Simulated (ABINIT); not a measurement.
# MoSe2 (P6_3/mmc) in ABINIT: reference runs

Aim: a first look at MoSe2 with PBE, on the cell as given.

Everything below comes from runs of ABINIT 10.8.3 (patched build). Logs are shortened: lines on timing, memory, paths and dates and some standing lists are left out, and cuts for length are marked. The log counts tension as positive stress, the text compression.

### Step 1. The structure

It takes space group P6_3/mmc (No. 194, hexagonal). The conventional cell has a = 3.288 Å, b = 3.288 Å, c = 12.900 Å, α = 90.00°, β = 90.00°, γ = 120.00°. Mo (site symmetry -6m2) is surrounded by 6 Se at 2.49 Å. Se (site symmetry 3m) is surrounded by 3 Mo at 2.49 Å.

### Step 2. Single point, PBE

run.abi reads:

```
pp_dirpath "./"
pseudos "Mo.GGA_PBE-JTH.xml, Se.GGA_PBE-JTH.xml"

acell 3*1.0
rprim
     6.2134194978     0.0000000000     0.0000000000
    -3.1067097489     5.3809791294     0.0000000000
     0.0000000000     0.0000000000    24.3774670077
ntypat 2
znucl 42 34
natom 6
typat 1 1 2 2 2 2
xcart
     1.6440000002     0.9491638424     9.6750000000
    -0.0000000002     1.8983276852     3.2250000000
     1.6440000002     0.9491638424     4.8375000000
    -0.0000000002     1.8983276852    11.2875000000
     1.6440000002     0.9491638424     1.6125000000
    -0.0000000002     1.8983276852     8.0625000000 Angstrom

ecut 15.0
pawecutdg 30.0
pawxcdev 0

kptopt 1
ngkpt 9 9 2
nshiftk 1
shiftk 0.0 0.0 0.0

ixc 11

nband 32
occopt 3
tsmear 0.05 eV

nstep 100
tolvrs 1.0e-9

iomode 3
prtwf 0
prtden 0
prteig 0
prtebands 0
enunit 2
```

Potentials or basis: JTH PAW PBE v2.0.

Run with:

```sh
> abinit run.abi > log 2>&1
```

run.abo:

```text
.Version 10.8.3 of ABINIT
 Symmetries : space group P6_3/m m c (#194); Bravais hP (primitive hexag.)
================================================================================
 Values of the parameters that define the memory need of the present run
     intxc =       0    ionmov =       0      iscf =      17    lmnmax =      18
     lnmax =       6     mgfft =      90  mpssoang =       3    mqgrid =    6011
     natom =       6  nloc_mem =       2    nspden =       1   nspinor =       1
    nsppol =       1      nsym =      24    n1xccc =       1    ntypat =       2
    occopt =       3   xclevel =       2
       mpw =        2296          nfft =       51840          nkpt =          24
 PAW method is used; the additional fine FFT grid is defined by:
   mgfftf=       125    nfftf =    128000
================================================================================
================================================================================

--------------------------------------------------------------------------------
------------- Echo of variables that govern the present computation ------------
--------------------------------------------------------------------------------
 -outvars: echo values of preprocessed input variables --------
            acell      1.0000000000E+00  1.0000000000E+00  1.0000000000E+00 Bohr
              amu      9.59400000E+01  7.89600000E+01
             ecut      1.50000000E+01 Hartree
           enunit           2
              ixc          11
         kptrlatt        9    0    0      0    9    0      0    0    2
          kptrlen      4.87549340E+01
            natom           6
            nband          32
            ngfft          24      24      90
          ngfftdg          32      32     125
             nkpt          24
            nstep         100
             nsym          24
           ntypat           2
           occopt           3
        pawecutdg      3.00000000E+01 Hartree
         pawxcdev           0
           prtden           0
        prtebands           0
           prteig           0
            prtwf           0
            rprim      6.2134194978E+00  0.0000000000E+00  0.0000000000E+00
                      -3.1067097489E+00  5.3809791294E+00  0.0000000000E+00
                       0.0000000000E+00  0.0000000000E+00  2.4377467008E+01
          spgroup         194
           tolvrs      1.00000000E-09
           tsmear      1.83746611E-03 Hartree
            typat      1  1  2  2  2  2
           useylm           1
           xangst      1.6439999994E+00  9.4916384285E-01  9.6749999978E+00
                       5.5362294283E-10  1.8983276847E+00  3.2250000022E+00
                       1.6439999994E+00  9.4916384285E-01  4.8375000022E+00
                       5.5362294283E-10  1.8983276847E+00  1.1287499998E+01
                       1.6439999994E+00  9.4916384285E-01  1.6125000022E+00
                       5.5362294283E-10  1.8983276847E+00  8.0624999978E+00
            xcart      3.1067097499E+00  1.7936597116E+00  1.8283100264E+01
                       1.0461957390E-09  3.5873194214E+00  6.0943667602E+00
                       3.1067097499E+00  1.7936597116E+00  9.1415501382E+00
                       1.0461957390E-09  3.5873194214E+00  2.1330283642E+01
                       3.1067097499E+00  1.7936597116E+00  3.0471833822E+00
                       1.0461957390E-09  3.5873194214E+00  1.5235916886E+01
             xred      6.6666666700E-01  3.3333333367E-01  7.5000000034E-01
                       3.3333333367E-01  6.6666666700E-01  2.5000000034E-01
                       6.6666666700E-01  3.3333333367E-01  3.7500000042E-01
                       3.3333333367E-01  6.6666666700E-01  8.7500000042E-01
                       6.6666666700E-01  3.3333333367E-01  1.2500000025E-01
                       3.3333333367E-01  6.6666666700E-01  6.2500000025E-01
            znucl       42.00000   34.00000

================================================================================

 chkinp: Checking input parameters for consistency.

================================================================================
== DATASET  1 ==================================================================

--- !DatasetInfo
iteration_state: {dtset: 1, }
dimensions: {natom: 6, nkpt: 24, mband: 32, nsppol: 1, nspinor: 1, nspden: 1, mpw: 2296, }
cutoff_energies: {ecut:  15.0, pawecutdg:  30.0, }
[... 136 lines left out ...]
    3       0.000000000000      0.000000000000     -0.539374885636
    4       0.000000000000     -0.000000000000     -0.539374885636
    5       0.000000000000      0.000000000000      0.539374885636
    6      -0.000000000000      0.000000000000      0.539374885636

 cartesian coordinates (angstrom) at end:
    1      1.64399999944638     0.94916384285144     9.67499999781577
    2      0.00000000055362     1.89832768474856     3.22500000218423
    3      1.64399999944638     0.94916384285144     4.83750000218423
    4      0.00000000055362     1.89832768474856    11.28749999781577
    5      1.64399999944638     0.94916384285144     1.61250000218423
    6      0.00000000055362     1.89832768474856     8.06249999781577

 cartesian forces (hartree/bohr) at end:
    1      0.00000000000000     0.00000000000000    -0.00000000000000
    2     -0.00000000000000    -0.00000000000000     0.00000000000000
    3     -0.00000000000000    -0.00000000000000     0.02212596105516
    4     -0.00000000000000     0.00000000000000     0.02212596105516
    5     -0.00000000000000    -0.00000000000000    -0.02212596105516
    6      0.00000000000000     0.00000000000000    -0.02212596105516
 frms,max,avg= 1.0430278E-02 2.2125961E-02   0.000E+00  0.000E+00  0.000E+00 h/b

 cartesian forces (eV/Angstrom) at end:
    1      0.00000000000000     0.00000000000000    -0.00000000000000
    2     -0.00000000000000    -0.00000000000000     0.00000000000000
    3     -0.00000000000000    -0.00000000000000     1.13776266312877
    4     -0.00000000000000     0.00000000000000     1.13776266312877
    5     -0.00000000000000    -0.00000000000000    -1.13776266312877
    6      0.00000000000000     0.00000000000000    -1.13776266312877
 frms,max,avg= 5.3634646E-01 1.1377627E+00   0.000E+00  0.000E+00  0.000E+00 e/A
 length scales=  1.000000000000  1.000000000000  1.000000000000 bohr
              =  0.529177210544  0.529177210544  0.529177210544 angstroms
 Fermi (or HOMO) energy (hartree) =   0.18419   Average Vxc (hartree)=  -0.39441
 Eigenvalues (hartree) for nkpt=  24  k points:
 kpt#   1, nband= 32, wtk=  0.00617, kpt=  0.0000  0.0000  0.0000 (reduced coord)
  -2.08328   -2.08328   -1.13402   -1.13402   -1.12769   -1.12769   -1.12769   -1.12769
  -0.38485   -0.37631   -0.34407   -0.33043   -0.07539   -0.03813    0.04785    0.06198
   0.06198    0.06243    0.06243    0.10123    0.10123    0.10267    0.10267    0.13016
   0.13721    0.17014    0.25848    0.25849    0.26026    0.26038    0.26866    0.27013
      occupation numbers for kpt#   1
   2.00000    2.00000    2.00000    2.00000    2.00000    2.00000    2.00000    2.00000
   2.00000    2.00000    2.00000    2.00000    2.00000    2.00000    2.00000    2.00000
   2.00000    2.00000    2.00000    2.00000    2.00000    2.00000    2.00000    2.00000
   2.00000    1.99905    0.00000    0.00000    0.00000    0.00000    0.00000    0.00000
 prteigrs : prtvol=0 or 1, do not print more k-points.

 Fermi (or HOMO) energy (eV) =   5.01218   Average Vxc (eV)= -10.73239
 Eigenvalues (   eV  ) for nkpt=  24  k points:
 kpt#   1, nband= 32, wtk=  0.00617, kpt=  0.0000  0.0000  0.0000 (reduced coord)
 -56.68900  -56.68900  -30.85832  -30.85828  -30.68606  -30.68606  -30.68606  -30.68606
 -10.47238  -10.23995   -9.36267   -8.99153   -2.05155   -1.03757    1.30212    1.68667
   1.68667    1.69886    1.69886    2.75448    2.75448    2.79367    2.79367    3.54170
   3.73374    4.62978    7.03369    7.03400    7.08197    7.08534    7.31065    7.35064
 prteigrs : prtvol=0 or 1, do not print more k-points.

--- !EnergyTerms
iteration_state     : {dtset: 1, }
comment             : Components of total free energy in Hartree
kinetic             :  3.32842726729952E+01
hartree             :  5.98510830070135E+01
xc                  : -3.31361592050231E+01
Ewald energy        : -1.13465167531460E+02
psp_core            :  1.14963575178382E+01
local_psp           : -1.64850438783893E+02
PAW spherical_terms :  3.06759183554878E+01
internal            : -1.76144133967041E+02
'-kT*entropy'       : -2.34516282105776E-07
total_energy        : -1.76144134201557E+02
total_energy_eV     : -4.79312607072248E+03
...

--- !EnergyTermsDC
iteration_state     : {dtset: 1, }
comment             : '"Double-counting" decomposition of free energy'
band_energy         : -2.32138424109491E+01
Ewald energy        : -1.13465167531460E+02
psp_core            :  1.14963575178382E+01
xc_dc               : -6.83735229208980E+01
PAW spherical_terms :  1.74120394451046E+01
internal            : -1.76144135900364E+02
'-kT*entropy'       : -2.34516282105776E-07
total_energy_dc     : -1.76144136134880E+02
total_energy_dc_eV  : -4.79312612333089E+03
...

--- !EnergyTermsWithPAWCore
iteration_state     : {dtset: 1, }
comment             : 'Components of total free energy, including PAW core contributions'
Total energy        : -1.78185488066564E+04
Total energy DC     : -1.78185488085898E+04
Total energy (eV)   : -4.84867413920792E+05
Total energy DC (eV): -4.84867413973401E+05
...

 Cartesian components of stress tensor (hartree/bohr^3)
  sigma(1 1)= -2.18916310E-04  sigma(3 2)=  0.00000000E+00
  sigma(2 2)= -2.18916309E-04  sigma(3 1)=  0.00000000E+00
  sigma(3 3)= -4.04274478E-04  sigma(2 1)=  0.00000000E+00

-Cartesian components of stress tensor (GPa)         [Pressure=  8.2585E+00 GPa]
- sigma(1 1)= -6.44074019E+00  sigma(3 2)=  0.00000000E+00
- sigma(2 2)= -6.44074018E+00  sigma(3 1)=  0.00000000E+00
- sigma(3 3)= -1.18941658E+01  sigma(2 1)=  0.00000000E+00

== END DATASET(S) ==============================================================
================================================================================

 -outvars: echo values of variables after computation  --------
            acell      1.0000000000E+00  1.0000000000E+00  1.0000000000E+00 Bohr
           etotal     -1.7614413613E+02
            fcart      5.1280890475E-28  7.2975088536E-28 -7.4125979547E-22
                      -3.5391037088E-28 -5.7129069311E-28  7.4125979547E-22
                      -5.0558624412E-29 -1.9599023778E-28  2.2125961055E-02
                      -1.3723055197E-28  5.4210065769E-29  2.2125961055E-02
                      -5.0558624412E-29 -9.5910116361E-29 -2.2125961055E-02
                       7.9449266933E-29  7.9230096124E-29 -2.2125961055E-02
            rprim      6.2134194978E+00  0.0000000000E+00  0.0000000000E+00
                      -3.1067097489E+00  5.3809791294E+00  0.0000000000E+00
                       0.0000000000E+00  0.0000000000E+00  2.4377467008E+01
           strten     -2.1891630954E-04 -2.1891630921E-04 -4.0427447756E-04
                       0.0000000000E+00  0.0000000000E+00  0.0000000000E+00
           xangst      1.6439999994E+00  9.4916384285E-01  9.6749999978E+00
                       5.5362294283E-10  1.8983276847E+00  3.2250000022E+00
                       1.6439999994E+00  9.4916384285E-01  4.8375000022E+00
                       5.5362294283E-10  1.8983276847E+00  1.1287499998E+01
                       1.6439999994E+00  9.4916384285E-01  1.6125000022E+00
                       5.5362294283E-10  1.8983276847E+00  8.0624999978E+00
             xred      6.6666666700E-01  3.3333333367E-01  7.5000000034E-01
                       3.3333333367E-01  6.6666666700E-01  2.5000000034E-01
                       6.6666666700E-01  3.3333333367E-01  3.7500000042E-01
                       3.3333333367E-01  6.6666666700E-01  8.7500000042E-01
                       6.6666666700E-01  3.3333333367E-01  1.2500000025E-01
                       3.3333333367E-01  6.6666666700E-01  6.2500000025E-01
 Calculation completed.
```

Run time: 86 s. Hardware: 1 thread of Arm Neoverse V1, shared host; peak memory 0.17 GiB.

What came out:

| Item | Value |
| --- | --- |
| Free energy | -4793.1261 eV |
| Pressure | 8.3 GPa |
| Largest force | 1.138 eV/Å |
| Band gap on the k mesh | 0.89 eV, indirect (least direct gap 1.38 eV) |
| Valence electrons inside the program's atomic spheres | Mo 11.32; Se 4.04, 4.03 |

Forces in eV/Å, atoms in the order of the input:
```
Mo   0.000  0.000  0.000
Mo   0.000  0.000  0.000
Se   0.000  0.000  1.138
Se   0.000  0.000  1.138
Se   0.000  0.000 -1.138
Se   0.000  0.000 -1.138
```

Caveat: an odd mesh through Γ misses points on the zone boundary, where band edges often lie; the cell's inner coordinates are idealised or old, which leaves forces on the atoms; this functional lacks dispersion, which binds the layers, so the pressure and a relaxed spacing across them are unreliable. Expect the measured gap to be larger: semilocal functionals such as PBE lack the derivative discontinuity.

(Part 1 of 2 ends here.)
